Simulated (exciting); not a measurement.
# BeB2 (P6/mmm) in exciting: equation of state

How stiff is BeB2 in PBEsol, and what volume does it want? The cell is scaled to several volumes.

Everything below comes from runs of exciting sodium. Logs are shortened: lines on timing, memory, paths and dates and some standing lists are left out, and cuts for length are marked.

## Step 1: The crystal as given

The structure is hexagonal, space group P6/mmm (No. 191). Conventional cell: a = 2.930 Å, b = 2.930 Å, c = 2.877 Å, α = 90.00°, β = 90.00°, γ = 120.00°. B (site symmetry -6m2) has 3 B at 1.69 Å as nearest neighbours. Be (site symmetry 6/mmm) is surrounded by 12 B at 2.22 Å.

The cell comes from a database or a generator and needn't be the stable form of this composition.

## Step 2: Equation of state, PBEsol, 6.70 Å³/atom (volume scaled by 0.94)

Input file input.xml:

```xml
<input>
  <title>BeB2</title>
  <structure speciespath="./" tshift="false">
    <crystal scale="1">
      <basevect>5.423294893789 0.000000000000 0.000000000000</basevect>
      <basevect>-2.711647446706 4.696711150238 0.000000000000</basevect>
      <basevect>0.000000000000 0.000000000000 5.326377134212</basevect>
    </crystal>
    <species speciesfile="B.xml" rmt="1.45">
      <atom coord="0.666666666700 0.333333333300 0.500000000000"/>
      <atom coord="0.333333333300 0.666666666700 0.500000000000"/>
    </species>
    <species speciesfile="Be.xml" rmt="1.45">
      <atom coord="0.000000000000 0.000000000000 0.000000000000"/>
    </species>
  </structure>
  <groundstate do="fromscratch" ngridk="10 10 9" rgkmax="7" gmaxvr="14" lmaxapw="10" lmaxmat="10" lmaxvr="8" xctype="GGA_PBE_SOL" stype="Fermi Dirac" swidth="0.00183747" nempty="12" ValenceRelativity="iora*" epsengy="1e-05" epspot="1e-05" maxscl="60" outputlevel="normal"/>
</input>
```

Potentials or basis: all-electron LAPW+lo, shipped species files, valence relativity iora*.

On the command line:

```
$ OMP_NUM_THREADS=1 exciting_smp
```

INFO.OUT:

```text
================================================================================
EXCITING SODIUM started
[... 10 lines left out ...]

 Lattice vectors (cartesian) :
      5.4232948938      0.0000000000      0.0000000000
     -2.7116474467      4.6967111502      0.0000000000
      0.0000000000      0.0000000000      5.3263771342

 Reciprocal lattice vectors (cartesian) :
      1.1585549800      0.6688920295     -0.0000000000
      0.0000000000      1.3377840591      0.0000000000
      0.0000000000     -0.0000000000      1.1796358292

 Unit cell volume                           :     135.6716119931
 Brillouin zone volume                      :       1.8283133059

 Species :    1 (B)
     parameters loaded from                 :    B.xml
     name                                   :    boron
     nuclear charge                         :      -5.00000000
     electronic charge                      :       5.00000000
     atomic mass                            :   19707.24741000
     muffin-tin radius                      :       1.45000000
     # of radial points in muffin-tin       :     250

     atomic positions (lattice) :
       1 :   0.66666667  0.33333333  0.50000000
       2 :   0.33333333  0.66666667  0.50000000

 Species :    2 (Be)
     parameters loaded from                 :    Be.xml
     name                                   :    beryllium
     nuclear charge                         :      -4.00000000
     electronic charge                      :       4.00000000
     atomic mass                            :   16428.20279000
     muffin-tin radius                      :       1.45000000
     # of radial points in muffin-tin       :     250

     atomic positions (lattice) :
       1 :   0.00000000  0.00000000  0.00000000

 Total number of atoms per unit cell        :       3

 Spin treatment                             :    spin-unpolarised

 Number of Bravais lattice symmetries       :      24
 Number of crystal symmetries               :      24

 k-point grid                               :      10   10    9
 Total number of k-points                   :      70
 k-point set is reduced with crystal symmetries

 R^MT_min * |G+k|_max (rgkmax)              :       7.00000000
 Species with R^MT_min                      :       1 (B)
 Maximum |G+k| for APW functions            :       4.82758621
 Maximum |G| for potential and density      :      14.00000000

 G-vector grid sizes                        :      25    25    24
 Total number of G-vectors                  :    6215

 Maximum angular momentum used for
     APW functions                          :      10
     computing H and O matrix elements      :      10
     potential and density                  :       8
     inner part of muffin-tin               :       2

 Total nuclear charge                       :     -14.00000000
 Total electronic charge                    :      14.00000000
 Total core charge                          :       6.00000000
 Total valence charge                       :       8.00000000

 Number of empty states                     :      12
 Total number of valence states             :      17

 Maximum Hamiltonian size                   :     274
 Maximum number of plane-waves              :     265
 Total number of local-orbitals             :       9

 Exchange-correlation type                  :      22
     PBEsol, Phys. Rev. Lett. 100, 136406 (2008)
     Generalised gradient approximation (GGA)

[... 20 lines left out ...]
+ SCF iteration number :    1                                                  +
++++++++++++++++++++++++++++++++++++++++++++++++++++++++++++++++++++++++++++++++
 Total energy                               :       -64.95596151
 _______________________________________________________________
 Fermi energy                               :         0.32265940
 Kinetic energy                             :        63.37653844
 Coulomb energy                             :      -117.47952593
 Exchange energy                            :       -10.30097696
 Correlation energy                         :        -0.55199707

 DOS at Fermi energy (states/Ha/cell)       :         3.21338673

 Electron charges :
     core                                   :         6.00000000
     core leakage                           :         0.00884028
     valence                                :         8.00000000
     interstitial                           :         4.78420906
     charge in muffin-tin spheres :
                  atom     1     B          :         3.46422840
                  atom     2     B          :         3.46422840
                  atom     3    Be          :         2.28733414
     total charge in muffin-tins            :         9.21579094
     total charge                           :        14.00000000
[... 478 lines left out ...]
 Electron charges :
     core                                   :         6.00000000
     core leakage                           :         0.00859981
     valence                                :         8.00000000
     interstitial                           :         4.96578772
     charge in muffin-tin spheres :
                  atom     1     B          :         3.33236828
                  atom     2     B          :         3.33236828
                  atom     3    Be          :         2.36947573
     total charge in muffin-tins            :         9.03421228
     total charge                           :        14.00000000

 RMS change in effective potential (target) :  0.208248E-05  ( 0.100000E-04)
 Absolute change in total energy   (target) :  0.170656E-06  ( 0.100000E-04)
 Charge distance                   (target) :  0.867864E-08  ( 0.100000E-04)

++++++++++++++++++++++++++++++++++++++++++++++++++++++++++++++++++++++++++++++++
| Convergency criteria checked for the last 2 iterations                       +
| Convergence targets achieved. Performing final SCF iteration                 +
++++++++++++++++++++++++++++++++++++++++++++++++++++++++++++++++++++++++++++++++
 Total energy                               :       -64.12858352
 _______________________________________________________________
 Fermi energy                               :         0.34083335
 Kinetic energy                             :        63.88857967
 Coulomb energy                             :      -117.23125011
 Exchange energy                            :       -10.22869126
 Correlation energy                         :        -0.55722182

 DOS at Fermi energy (states/Ha/cell)       :        19.75513429

 Electron charges :
     core                                   :         6.00000000
     core leakage                           :         0.00859981
     valence                                :         8.00000000
     interstitial                           :         4.96578773
     charge in muffin-tin spheres :
                  atom     1     B          :         3.33236827
                  atom     2     B          :         3.33236827
                  atom     3    Be          :         2.36947573
     total charge in muffin-tins            :         9.03421227
     total charge                           :        14.00000000

++++++++++++++++++++++++++++++++++++++++++++++++++++++++++++++++++++++++++++++++
[... 12 lines left out ...]
| EXCITING SODIUM stopped                                                      =
================================================================================
```

WARNINGS.OUT:

```text
Inversion symmetry is present. Consider using input%groundstate%solver%type = "inversionsymmetry"
```

Wall time 3.2 min (1 thread of Arm Neoverse V1, shared host); peak memory 0.14 GiB.

What came out:

```
Free energy                                       : -1745.0332 eV
Band gap on the k mesh                            : none (metal or under the smearing width)
All electrons inside the program's atomic spheres : B 3.33; Be 2.37 (radii B 1.45, Be 1.45 bohr)
```

Caveat: the log's total energy holds no entropy term; the free energy is that total less TS from the occupations.

## Step 3: Equation of state, PBEsol, 6.84 Å³/atom (volume scaled by 0.96)

input.xml, as its differences from that of step 2:

```diff
@@ -4,5 +4,5 @@
     <crystal scale="1">
-      <basevect>5.423294893789 0.000000000000 0.000000000000</basevect>
-      <basevect>-2.711647446706 4.696711150238 0.000000000000</basevect>
-      <basevect>0.000000000000 0.000000000000 5.326377134212</basevect>
+      <basevect>5.461488369781 0.000000000000 0.000000000000</basevect>
+      <basevect>-2.730744184796 4.729787670616 0.000000000000</basevect>
+      <basevect>0.000000000000 0.000000000000 5.363888068340</basevect>
     </crystal>
```

Potentials or basis: all-electron LAPW+lo, shipped species files, valence relativity iora*.

On the command line:

```
$ OMP_NUM_THREADS=1 exciting_smp
```

It took 4.1 min on 1 thread of Arm Neoverse V1, shared host; peak memory 0.14 GiB.

Results (log left out):

```
Free energy                                       : -1745.0570 eV
Band gap on the k mesh                            : none (metal or under the smearing width)
All electrons inside the program's atomic spheres : B 3.32; Be 2.36 (radii B 1.45, Be 1.45 bohr)
```

Caveat: the log's total energy holds no entropy term; the free energy is that total less TS from the occupations.

## Step 4: Equation of state, PBEsol, 6.99 Å³/atom (volume scaled by 0.98)

input.xml, as its differences from that of step 3:

```diff
@@ -4,5 +4,5 @@
     <crystal scale="1">
-      <basevect>5.461488369781 0.000000000000 0.000000000000</basevect>
-      <basevect>-2.730744184796 4.729787670616 0.000000000000</basevect>
-      <basevect>0.000000000000 0.000000000000 5.363888068340</basevect>
+      <basevect>5.499154996932 0.000000000000 0.000000000000</basevect>
+      <basevect>-2.749577498466 4.762407926826 0.000000000000</basevect>
+      <basevect>0.000000000000 0.000000000000 5.400881568809</basevect>
     </crystal>
```

On the command line:

```
$ OMP_NUM_THREADS=1 exciting_smp
```

It took 3.7 min on 1 thread of Arm Neoverse V1, shared host; peak memory 0.14 GiB.

Results (log left out):

```yaml
Free_energy: -1745.0682 eV
Band_gap_on_the_k_mesh: none (metal or under the smearing width)
All_electrons_inside_the_program's_atomic_spheres: B 3.30; Be 2.35 (radii B 1.45, Be 1.45 bohr)
```

Caveat: the log's total energy holds no entropy term; the free energy is that total less TS from the occupations.

## Step 5: Equation of state, PBEsol, 7.13 Å³/atom

input.xml, as its differences from that of step 4:

```diff
@@ -4,5 +4,5 @@
     <crystal scale="1">
-      <basevect>5.499154996932 0.000000000000 0.000000000000</basevect>
-      <basevect>-2.749577498466 4.762407926826 0.000000000000</basevect>
-      <basevect>0.000000000000 0.000000000000 5.400881568809</basevect>
+      <basevect>5.536312576841 0.000000000000 0.000000000000</basevect>
+      <basevect>-2.768156288326 4.794587334875 0.000000000000</basevect>
+      <basevect>0.000000000000 0.000000000000 5.437375118800</basevect>
     </crystal>
```

On the command line:

```
$ OMP_NUM_THREADS=1 exciting_smp
```

Run time: 3.4 min. Hardware: 1 thread of Arm Neoverse V1, shared host; peak memory 0.14 GiB.

It converged, with:

- Free energy: -1745.0678 eV
- Band gap on the k mesh: none (metal or under the smearing width)
- All electrons inside the program's atomic spheres: B 3.28; Be 2.35 (radii B 1.45, Be 1.45 bohr)

Caveat: the log's total energy holds no entropy term; the free energy is that total less TS from the occupations.

## Step 6: Equation of state, PBEsol, 7.27 Å³/atom (volume scaled by 1.02)

input.xml, as its differences from that of step 5:

```diff
@@ -4,5 +4,5 @@
     <crystal scale="1">
-      <basevect>5.536312576841 0.000000000000 0.000000000000</basevect>
-      <basevect>-2.768156288326 4.794587334875 0.000000000000</basevect>
-      <basevect>0.000000000000 0.000000000000 5.437375118800</basevect>
+      <basevect>5.572977966998 0.000000000000 0.000000000000</basevect>
+      <basevect>-2.786488983499 4.826340494221 0.000000000000</basevect>
+      <basevect>0.000000000000 0.000000000000 5.473385274958</basevect>
     </crystal>
```

Potentials or basis: all-electron LAPW+lo, shipped species files, valence relativity iora*.

On the command line:

```
$ OMP_NUM_THREADS=1 exciting_smp
```

Wall time 3.8 min (1 thread of Arm Neoverse V1, shared host); peak memory 0.14 GiB.

It converged, with:

```yaml
Free_energy: -1745.0567 eV
Band_gap_on_the_k_mesh: none (metal or under the smearing width)
All_electrons_inside_the_program's_atomic_spheres: B 3.27; Be 2.34 (radii B 1.45, Be 1.45 bohr)
```

Caveat: the log's total energy holds no entropy term; the free energy is that total less TS from the occupations.

## Step 7: Equation of state, PBEsol, 7.41 Å³/atom (volume scaled by 1.04)

input.xml, as its differences from that of step 6:

```diff
@@ -4,5 +4,5 @@
     <crystal scale="1">
-      <basevect>5.572977966998 0.000000000000 0.000000000000</basevect>
-      <basevect>-2.786488983499 4.826340494221 0.000000000000</basevect>
-      <basevect>0.000000000000 0.000000000000 5.473385274958</basevect>
+      <basevect>5.609167149762 0.000000000000 0.000000000000</basevect>
+      <basevect>-2.804583574692 4.857681245784 0.000000000000</basevect>
+      <basevect>0.000000000000 0.000000000000 5.508927733727</basevect>
     </crystal>
```

On the command line:

```
$ OMP_NUM_THREADS=1 exciting_smp
```

It took 5.5 min on 1 thread of Arm Neoverse V1, shared host; peak memory 0.14 GiB.

It converged, with:

```
Free energy                                       : -1745.0360 eV
Band gap on the k mesh                            : none (metal or under the smearing width)
All electrons inside the program's atomic spheres : B 3.25; Be 2.33 (radii B 1.45, Be 1.45 bohr)
```

Caveat: the log's total energy holds no entropy term; the free energy is that total less TS from the occupations.

## Step 8: Equation of state, PBEsol, 7.56 Å³/atom (volume scaled by 1.06)

input.xml, as its differences from that of step 7:

```diff
@@ -4,5 +4,5 @@
     <crystal scale="1">
-      <basevect>5.609167149762 0.000000000000 0.000000000000</basevect>
-      <basevect>-2.804583574692 4.857681245784 0.000000000000</basevect>
-      <basevect>0.000000000000 0.000000000000 5.508927733727</basevect>
+      <basevect>5.644895292264 0.000000000000 0.000000000000</basevect>
+      <basevect>-2.822447646132 4.888622724863 0.000000000000</basevect>
+      <basevect>0.000000000000 0.000000000000 5.544017391440</basevect>
     </crystal>
```

On the command line:

```
$ OMP_NUM_THREADS=1 exciting_smp
```

Run time: 5.4 min. Hardware: 1 thread of Arm Neoverse V1, shared host; peak memory 0.14 GiB.

It converged, with:

```
Free energy                                       : -1745.0064 eV
Band gap on the k mesh                            : none (metal or under the smearing width)
All electrons inside the program's atomic spheres : B 3.24; Be 2.33 (radii B 1.45, Be 1.45 bohr)
```

Caveat: the log's total energy holds no entropy term; the free energy is that total less TS from the occupations.

## Step 9: Equation of state, PBEsol

Potentials or basis: all-electron LAPW+lo, shipped species files, valence relativity iora*.

No new run: the results of the series are fitted here.

What came out:

- Equilibrium volume: 7.05 Å³/atom
- Bulk modulus at fixed shape and positions: 206 GPa
- Pressure derivative of the bulk modulus: 3.4

Energy against volume, from the lowest point:
```
volume (Å³/atom)  energy (meV/atom)
           6.701              11.66
           6.844               3.73
           6.987               0.00
           7.129               0.14
           7.272               3.83
           7.414              10.73
           7.557              20.61
```

Caveat: the cell was scaled at fixed shape and fractional positions, which overstates the stiffness of a crystal with free parameters, most of all of layers and chains.
